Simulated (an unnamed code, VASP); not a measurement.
# SbSe: VASP beside the unnamed code

```
Sb Se
1.0
     2.05715    1.18770    3.68455
    -2.05715    1.18770    3.68455
     0.00000   -2.37539    3.68455
Sb Se
1 1
Direct
  0.23039 0.23039 0.23039
  0.76961 0.76961 0.76961
```

Alike in both runs: task relaxation of cell and atoms; functional PBE; k mesh 6 × 6 × 6; occupations gaussian, width 0.1 eV; no spin polarisation.

```csv
,VASP,unnamed code
version,VASP 6.6.1,unnamed code
potentials or method,"VASP PAW PBE potentials, release 64 (Sb, Se)","scalar-relativistic, plane waves, PAW"
plane-wave cutoff (eV),600,420
valence electrons in the cell,11,31
```

VASP gave:

* gap on the k mesh at the Fermi level, each at its own relaxed structure (eV): none
* relaxed volume (Å³/atom): 25.68
* relaxed cell length with the largest relative difference (Å): 4.584
* energy change over the relaxation (meV/atom): -168

Task: Estimate the unnamed code's values.

Result: gap on the k mesh at the Fermi level, each at its own relaxed structure (eV): none; relaxed volume (Å³/atom): 25.91; relaxed cell length with the largest relative difference (Å): 4.583; energy change over the relaxation (meV/atom): -166.

A gap of «none» marks a metal or a gap that the smearing closes. The two sets of potentials don't hold the same shells in valence.

 Spin-orbit coupling is left out, which matters for the levels of Sb.
